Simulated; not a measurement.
# SiO2: relaxing cell and atoms and phonons, part 2 of 2

Aim: for SiO2, 2 runs in a chain (relaxing cell and atoms and phonons).

DFT PBE+D3(BJ), scalar-relativistic, plane waves, PAW. The steps go on from the part before.

### Step 3. Phonons

It takes the final geometry of step 2.

Contents of input.yaml:

```yaml
crystal:
  lattice:
    - [4.9176588434, 0.0, 0.0]
    - [-2.4588294217, 4.2588174855, 0.0]
    - [0.0, 0.0, 5.4237394269]
  atoms:
    - { symbol: Si, position: [0.5336080904, 0.0, 0.3333333333] }
    - { symbol: Si, position: [0.0, 0.5336080904, 0.6666666667] }
    - { symbol: Si, position: [0.4663919096, 0.4663919096, 0.0] }
    - { symbol: O, position: [0.136752961, 0.4102454154, 0.8865184492] }
    - { symbol: O, position: [0.5897545846, 0.7265075456, 0.2198517826] }
    - { symbol: O, position: [0.2734924544, 0.863247039, 0.5531851159] }
    - { symbol: O, position: [0.4102454154, 0.136752961, 0.1134815508] }
    - { symbol: O, position: [0.7265075456, 0.5897545846, 0.7801482174] }
    - { symbol: O, position: [0.863247039, 0.2734924544, 0.4468148841] }
scf:
  occupations: { method: fixed }
output: {}
hamiltonian:
  xc: pbe
  dispersion: d3bj
basis:
  ecutwfc: 700
kpoints:
  mp_grid: { grid: [4, 4, 4] }
phonons:
  method: dfpt
  dielectric: true
  rigid_motions: translations
  eigenvectors: true
```

Launch:

```sh
> dft run input.yaml --threads 4 --pin off --max-ram 8192MiB --backend cpu --events-out ev --progress --plain --runs-dir out
```

The program printed:

```text
Warning: RAYON_NUM_THREADS=4 ignored (pool sized by the plan → 4); use --threads N
Engine: dft, x86_64-unknown-linux-gnu
Pseudopotentials: kind: paw
Pseudopotential: Si, paw, valence charge 4, recommended cutoff 420 eV (normal), Si.paw
Pseudopotential: O, paw, valence charge 6, recommended cutoff 420 eV (normal), O.paw
Functional definition: PBE
  parameter kappa = 0.804
  parameter beta = 0.06672455060314922
  exchange = pbe_x(kappa = kappa, mu = beta*pi^2/3)
  correlation = pbe_c(beta = beta)
Crystal: 9 atoms, lattice volume = 113.592 Å³
Basis set: ecut = 700 eV, 4775 PW (Γ), exchange–correlation on 90×90×96 points (8 copies of the dense FFT grid, shifted against one another)
Bands: 33, of which v1, the nominal top of the filled ones, is band 24 counted from 1 (23 counted from 0)
Symmetry: 6 space group operations
k-points: 36 of 64 (irreducible under 1 space group operation, time reversal used)
Non-local potential: Si, projectors of the file, l = 0: 2, l = 1: 2, l = 2: 2
Non-local potential: O, projectors of the file, l = 0: 2, l = 1: 2, l = 2: 1
PAW form: soft (Blöchl's): semilocal exchange-correlation on the pseudo side does not see the compensation charge
PAW one-centre angular grid: Si, 110 points (default); XC on 64 Gauss nodes
PAW one-centre angular grid: O, 110 points (default); XC on 64 Gauss nodes
Initial density: superposition of atomic densities (neutral atoms: chi_scale 0, normalization atom), corrected by the library's trained network
Initial wavefunctions: pseudopotential atomic-orbital guess
Functional: x = pbe(κ = 0.804, μ = 0.2195149727645171), c = pbe(β = 0.06672455060314922)
SCF iter   1: F=—  HF=-5323.497275 eV  |F-HF|=—  |Δ(HF+E_count)|=         —  Δρ=1.41e-3  dr2=8.67e-4  ethr=1.77e-3  ⟨swp⟩=5.0  Hψ=5393  notcnv=0  defer=233
preconditioner: auto → Resta (q_TF=auto, 2.363 Å⁻¹)  ε∞=3.1  [insulator: Δε(μ)=5.856 eV  Ē_g=16.801 eV  n_scr=22 (ndim 8)  ℏωp=24.1 eV  f_vac=0.104  ε∞_Penn≈3.1]
SCF iter   2: F=—  HF=-5323.498591 eV  |F-HF|=—  |Δ(HF+E_count)|=   1.32e-3  Δρ=6.97e-4  dr2=1.45e-4  ethr=1.81e-6  ⟨swp⟩=2.1  Hψ=2304  notcnv=0  defer=251
SCF iter   3: F=—  HF=-5323.498951 eV  |F-HF|=—  |Δ(HF+E_count)|=   3.60e-4  Δρ=2.24e-4  dr2=3.47e-5  ethr=3.02e-7  ⟨swp⟩=2.0  Hψ=1806  notcnv=0  defer=251
SCF iter   4: F=—  HF=-5323.498989 eV  |F-HF|=—  |Δ(HF+E_count)|=   3.83e-5  Δρ=4.04e-5  dr2=1.69e-6  ethr=7.23e-8  ⟨swp⟩=2.0  Hψ=1736  notcnv=0  defer=240
SCF iter   5: F=—  HF=-5323.498987 eV  |F-HF|=—  |Δ(HF+E_count)|=   2.15e-6  Δρ=1.38e-5  dr2=2.31e-7  ethr=3.53e-9  ⟨swp⟩=2.2  Hψ=1745  notcnv=0  defer=128
SCF iter   6: F=—  HF=-5323.498988 eV  |F-HF|=—  |Δ(HF+E_count)|=   6.86e-7  Δρ=3.04e-6  dr2=7.00e-9  ethr=4.81e-10  ⟨swp⟩=2.0  Hψ=1892  notcnv=0  defer=146
SCF iter   7: F=—  HF=-5323.498988 eV  |F-HF|=—  |Δ(HF+E_count)|=   1.69e-8  Δρ=6.30e-7  dr2=2.70e-10  ethr=1.46e-11  ⟨swp⟩=2.0  Hψ=1820  notcnv=0  defer=152
SCF iter   8: F=-5323.498988 eV  HF=-5323.498988 eV  |F-HF|=4.55e-12  |Δ(HF+E_count)|=  3.57e-10  Δρ=9.07e-8  dr2=6.95e-12  ethr=1.00e-12  ⟨swp⟩=16.1  Hψ=8390  notcnv=0
SCF 1 converged in 8 iterations: F = -5323.498988 eV  dr2 = 6.95e-12
NSCF: frozen V_eff on 2 k-points
DFPT response loops at Γ: preconditioner auto → none (the input reference at scf.mixing.eps_inf says where Resta's filter doesn't serve); β = 0.50; Broyden in place of MSR1
── the response to a field inside a basis, on 4×4×4 k-points: an SCF that follows is theirs, and a resumed run solves both again ──
Bands: 25, of which v1, the nominal top of the filled ones, is band 24 counted from 1 (23 counted from 0)
k-points: 20 of 64 (irreducible under 2 space group operations, time reversal used)
Initial density: handed on by an earlier stage of this run
Initial wavefunctions: pseudopotential atomic-orbital guess (no wavefunctions were taken with the density)
Eigensolver: Dense (20 Hₖ)
SCF iter   1: F=—  HF=-5323.462732 eV  |F-HF|=—  |Δ(HF+E_count)|=         —  Δρ=2.42e-4  dr2=8.80e-6  ethr=1.00e-1
preconditioner: auto → Resta (q_TF=auto, 2.363 Å⁻¹)  ε∞=3.8  [insulator: Δε(μ)=6.271 eV  Ē_g=14.522 eV  n_scr=22 (ndim 8)  ℏωp=24.1 eV  f_vac=0.102  ε∞_Penn≈3.8]
SCF iter   2: F=—  HF=-5323.462743 eV  |F-HF|=—  |Δ(HF+E_count)|=   1.16e-5  Δρ=1.28e-4  dr2=2.61e-6  ethr=1.83e-8
SCF iter   3: F=-5323.462748 eV  HF=-5323.462748 eV  |F-HF|=8.76e-9  |Δ(HF+E_count)|=   4.94e-6  Δρ=4.07e-6  dr2=1.79e-8  ethr=5.44e-9
SCF 1 converged in 3 iterations: F = -5323.462748 eV  dr2 = 1.79e-8
DFPT response loops at Γ: mixed as the last ones told, above
SCF converged after 8 iterations
Free energy (F): -5323.498988 eV
Harris-Foulkes:  -5323.498988 eV  (|F-HF|=4.55e-12)
Internal energy: -5323.498988 eV  (E = F + TS)
E sigma→0 (E₀):  -5323.498988 eV
Fermi energy:    2.490497 eV
--- Per-component energies (eV) ---
  E_band       = -202.842679
  E_kinetic    = 1205.120512
  E_local      = -2912.761785  (includes V_loc(G=0)·N_el)
  E_nonlocal   = 360.525016
  E_hartree    = 1042.238325
  E_xc         = -612.376110
  E_vxc        = -710.767339  (∫ρ·V_xc dr)
  E_paw        = -2493.433151  (= ΣΔE_a)
  E_vpaw       = -229.437141  (= ΣTr[D̂ρ^β])
  E_aug_tail   = 0.001491  (compensation charges beyond the density's cutoff)
  E_ewald      = -1911.530767
  E_disp       = -1.282521  (pairwise vdW)
  E_smearing   = -0.000000  (= −TS)
  E_closure    = -0.000000  (closes the sum)
  Σ components = -5323.498988   (vs F -5323.498988, Δ=0.00e0)
--- Band table (eV; the first three rows and the last of 36) ---
  k-point 0: bands = ["-16.7776", "-15.2788", "-15.2788", "-14.6329", "-14.6329", "-14.6259", "-5.5713", "-5.5713", "-2.8054", "-2.7736", "-2.5762", "-2.5762", "-0.3549", "-0.3549", "-0.0985", "0.1372", "1.1277", "1.1277", "1.1600", "1.4968", "1.4968", "1.7169", "2.2366", "2.2366", "8.3491", "11.7103", "11.7103", "12.2792", "12.2792", "13.4668", "14.0023", "14.6948", "14.8146"]
  k-point 1: bands = ["-16.6570", "-15.8204", "-14.8428", "-14.6398", "-14.6293", "-14.6196", "-6.3397", "-4.5597", "-3.0326", "-2.8556", "-2.8311", "-2.2117", "-0.4416", "-0.1154", "-0.0325", "0.3289", "0.8474", "0.9953", "1.0791", "1.1176", "1.4186", "1.8814", "2.3239", "2.4031", "8.9543", "11.5542", "11.6233", "11.7533", "12.7289", "13.1738", "13.6717", "14.3853", "14.4617"]
  k-point 2: bands = ["-16.3164", "-16.3164", "-14.6722", "-14.6365", "-14.6365", "-14.6127", "-6.6276", "-3.6191", "-3.6191", "-2.9458", "-2.9458", "-2.0134", "-0.1519", "-0.1519", "-0.0521", "0.5655", "0.5655", "0.7918", "0.7918", "1.1115", "1.2909", "2.2351", "2.2351", "2.4436", "10.3148", "10.3148", "11.5625", "12.1082", "12.1082", "13.1927", "13.9826", "14.0021", "14.0021"]
  k-point 35: bands = ["-16.2186", "-15.7863", "-15.3520", "-14.7425", "-14.6769", "-14.6478", "-5.5642", "-4.6227", "-3.7570", "-2.6645", "-2.3868", "-2.2871", "-0.6240", "-0.6036", "0.1411", "0.4715", "0.5452", "0.9996", "1.2859", "1.4439", "1.6408", "1.6526", "1.9422", "2.3515", "11.1272", "11.6756", "12.0808", "12.3059", "12.6366", "12.8492", "13.0233", "13.5388", "13.8562"]
--- Phonons (Γ-DFPT): 6 representative perturbations + reference, on 36 of 64 k-points (Σ response iterations 23) ---
  k mesh reduced under 1 symmetry operation, with k and −k counted as one. Each operation leaves every solved perturbation unchanged. A smaller set is not considered because the run solves the response to a homogeneous field
  ASR residual: 8.159e-5 → 0.000e0 eV/Å²; symmetrization residual: 3.916e-5 eV/Å²
  pairwise dispersion correction: d3bj (s6 = 1.0, s8 = 0.7875, a1 = 0.4289, a2_bohr = 4.4407), with the weights of each atom's references fixed at the reference crystal's, and the forces and stress that the weights' published response gives there kept as a pressure on the atom's counted neighbours (hamiltonian.dispersion)
  ASR residual per site (eV/Å²): 8.16e-5 8.06e-5 8.06e-5 5.41e-5 5.66e-5 4.22e-5 4.22e-5 5.41e-5 5.66e-5
  Γ frequencies (cm⁻¹): 0.00 0.00 0.00 127.75 127.75 217.90 255.98 255.98 336.40 338.57 373.88 373.88 429.70 429.70 450.20 477.49 676.31 676.31 751.14 775.57 775.57 1028.43 1028.43 1038.35 1047.16 1120.50 1120.50
  ε∞ (high-frequency dielectric tensor):
        2.497341     0.000000     0.000000
        0.000000     2.497341    -0.000000
        0.000000    -0.000000     2.532285
  ε⁰ (static dielectric tensor: ions relaxed, cell fixed):
        4.673714     0.000000    -0.000000
        0.000000     4.673714    -0.000000
       -0.000000    -0.000000     4.893385
  ε⁰ − ε∞ (ionic part):
        2.176373     0.000000    -0.000000
        0.000000     2.176373    -0.000000
       -0.000000    -0.000000     2.361100
  softest optical mode at Γ: 127.75 cm⁻¹; the repairs (sum rule, projections) moved no ω² at Γ by more than (4.44 cm⁻¹)²
  Born effective charges Z* (e; rows j = field, columns β = displacement):
    site 0:
         2.99863   -0.00000   -0.00000
         0.00000    3.64900   -0.33905
        -0.00000    0.29349    3.45101
    site 1:
         3.48640    0.28162    0.29362
         0.28162    3.16122    0.16952
        -0.25417   -0.14674    3.45101
    site 2:
         3.48640   -0.28162   -0.29362
        -0.28162    3.16122    0.16952
         0.25417   -0.14674    3.45101
    site 3:
        -2.26287    0.08928   -0.78764
         0.03259   -1.06094    0.07084
        -0.79015    0.15119   -1.72550
    site 4:
        -1.30865    0.51833    0.33247
         0.46164   -2.01516   -0.71753
         0.26414   -0.75989   -1.72550
    site 5:
        -1.41419   -0.52258    0.45517
        -0.57926   -1.90962    0.64670
         0.52601    0.60869   -1.72550
    site 6:
        -1.41419    0.52258   -0.45517
         0.57926   -1.90962    0.64670
        -0.52601    0.60869   -1.72550
    site 7:
        -2.26287   -0.08928    0.78764
        -0.03259   -1.06094    0.07084
         0.79015    0.15119   -1.72550
    site 8:
        -1.30865   -0.51833   -0.33247
        -0.46164   -2.01516   -0.71753
        -0.26414   -0.75989   -1.72550
  Z* charge neutrality: 4.762e-3 e pre-enforcement
  solved inside a basis spanned on kpoints, on 4×4×4 k-points, its susceptibility summed on 8×8×6: ε∞ is read to err by 5.3e-3, Z* by 1.4e-2 e (field_mesh: kpoints solves on kpoints); Z* is corrected for what the basis lacks
  optical modes at Γ without the LO–TO term, one row a degenerate level:
      ω (cm⁻¹)  modes    IR ((D/Å)²/amu)
        127.75      2             0.0031
        217.90      1             0.0000
        255.98      2             0.5296
        336.40      1             0.0000
        338.57      1             4.5327
        373.88      2             6.0309
        429.70      2            15.9995
        450.20      1             0.0000
        477.49      1             8.7097
        676.31      2             1.4501
        751.14      1             4.4763
        775.57      2             6.9169
       1028.43      2            82.4873
       1038.35      1            43.2030
       1047.16      1             0.0000
       1120.50      2             1.3704
  optical modes at Γ + LO–TO along q̂ = [1.0000, 0.0000, 0.0000]:
      ω (cm⁻¹)  modes    IR ((D/Å)²/amu)
        127.75      1             0.0016
        127.77      1             0.0004
        217.90      1             0.0000
        255.98      1             0.2648
        257.74      1             0.0546
        336.40      1             0.0000
        338.57      1             4.5327
        373.88      1             3.0154
        383.83      1             0.3002
        429.70      1             7.9997
        450.20      1             0.0000
        477.49      1             8.7097
        483.53      1             4.7020
        676.31      1             0.7250
        679.15      1             0.3571
        751.14      1             4.4763
        775.57      1             3.4585
        786.72      1             1.5143
       1028.43      1            41.2436
       1038.35      1            43.2030
       1047.16      1             0.0000
       1117.43      1             1.1303
       1120.50      1             0.6852
       1190.46      1            49.3349
  optical modes at Γ + LO–TO along q̂ = [0.0000, 1.0000, 0.0000]:
      ω (cm⁻¹)  modes    IR ((D/Å)²/amu)
        127.75      1             0.0016
        127.77      1             0.0004
        217.90      1             0.0000
        255.98      1             0.2648
        257.74      1             0.0546
        336.40      1             0.0000
        338.57      1             4.5327
        373.88      1             3.0154
        383.83      1             0.3002
        429.70      1             7.9997
        450.20      1             0.0000
        477.49      1             8.7097
        483.53      1             4.7020
        676.31      1             0.7250
        679.15      1             0.3571
        751.14      1             4.4763
        775.57      1             3.4585
        786.72      1             1.5143
       1028.43      1            41.2436
       1038.35      1            43.2030
       1047.16      1             0.0000
       1117.43      1             1.1303
       1120.50      1             0.6852
       1190.46      1            49.3349
  optical modes at Γ + LO–TO along q̂ = [0.0000, 0.0000, 1.0000]:
      ω (cm⁻¹)  modes    IR ((D/Å)²/amu)
        127.75      2             0.0031
        217.90      1             0.0000
        255.98      2             0.5296
        336.40      1             0.0000
        361.66      1             0.9917
        373.88      2             6.0309
        429.70      2            15.9995
        450.20      1             0.0000
        526.62      1             4.6976
        676.31      2             1.4501
        766.73      1             2.2009
        775.57      2             6.9169
       1028.43      2            82.4873
       1047.16      1             0.0000
       1120.50      2             1.3704
       1200.31      1            53.0315
```

It took 2.5 min on 4 threads of Intel Xeon Platinum 8175M at 2.50GHz (Skylake/Cascade Lake), shared host; peak memory 1.6 GiB.

The optical modes at Γ, the three translations left out and without the macroscopic field of LO modes (i: imaginary):

```csv
cm⁻¹,meV,modes,IR intensity ((D/Å)²/amu)
128,15.8,2,0.00
218,27.0,1,0.00
256,31.7,2,0.53
336,41.7,1,0.00
339,42.0,1,4.53
374,46.4,2,6.03
430,53.3,2,16.00
450,55.8,1,0.00
477,59.2,1,8.71
676,83.9,2,1.45
751,93.1,1,4.48
776,96.2,2,6.92
1028,127.5,2,82.49
1038,128.7,1,43.20
1047,129.8,1,0.00
1120,138.9,2,1.37
```

Displacements in the lowest optical mode (128 cm⁻¹), eigenvector over the root of the mass, scaled so that the longest move is 1. It is one member of a degenerate level, so its direction within the level is arbitrary.

```csv
atom,x,y,z
Si1,-0.17,0.02,0.01
Si2,0.13,0.15,-0.08
Si3,0.09,-0.17,0.07
O4,0.50,-0.48,-0.72
O5,-0.50,-0.47,0.39
O6,0.02,0.39,0.33
O7,-0.16,-0.38,-0.18
O8,0.51,0.36,0.69
O9,-0.46,0.57,-0.51
```

Displacements in the highest mode (1120 cm⁻¹), eigenvector over the root of the mass, scaled so that the longest move is 1. It is one member of a degenerate level, so its direction within the level is arbitrary.

```csv
atom,x,y,z
Si1,0.00,0.00,0.00
Si2,0.12,0.07,-0.42
Si3,0.12,-0.07,0.42
O4,-0.04,-0.04,-0.01
O5,0.29,-0.72,-0.58
O6,-0.46,-0.66,0.59
O7,-0.46,0.66,-0.59
O8,-0.04,0.04,0.01
O9,0.29,0.72,0.58
```

Diagonal Born charges in e, distinct sites:

```csv
atom,Z*xx,Z*yy,Z*zz,mean
Si1,3.00,3.65,3.45,3.37
O4,-2.26,-1.06,-1.73,-1.68
```

Each polar mode adds Δε = (4.92064×10⁷/V)·S/ν² along z (S its oscillator strength in e²/amu, ν in cm⁻¹, V = 113.59 Å³):

```csv
ν (cm⁻¹),S_zz,Δε
338.6,0.1965,0.74
477.5,0.3775,0.72
751.1,0.1940,0.15
1038.3,1.8726,0.75
```

The sum is 2.36; with ε∞,zz = 2.53 that makes 4.89, and the run's static tensor has 4.89.

For a wave vector along z the longitudinal modes lie at 362, 527, 767, 1200 cm⁻¹. The Lyddane–Sachs–Teller product Π(ν_LO/ν_TO)² = 1.93 matches ε0/ε∞ = 1.93.

### Step 4. Results

The summary covers parts 1 to 2.

| step | volume (Å³/atom) | pressure (GPa) | energy (eV) | gap on the mesh (eV) | time |
| --- | --- | --- | --- | --- | --- |
| 2 | 12.62 | 0.0 | -5323.499 | 5.86 | 26 s |

| quantity | value |
| --- | --- |
| relaxed cell, step 2 | a = 4.918 Å, b = 4.918 Å, c = 5.424 Å, α = 90.00°, β = 90.00°, γ = 120.00° |
| optical modes at Γ (without the LO field) | 128 to 1120 cm⁻¹ |
| ε∞, principal values | 2.50, 2.50, 2.53 |
| ε0 with the ions free | 4.7, 4.7, 4.9 |
| mean Born charges | Si +3.37, O -1.68 e |
| LO modes for q along z | 362, 527, 767, 1200 cm⁻¹ |

What this shows: All optical modes at Γ are real, so no distortion that keeps the cell lowers the energy to second order; that says nothing of other wave vectors. Of the static screening, 47 % comes from the ions' motion.

The gaps are Kohn-Sham values of a semilocal functional, not quasiparticle or optical gaps. Such gaps usually fall short of the measured ones.
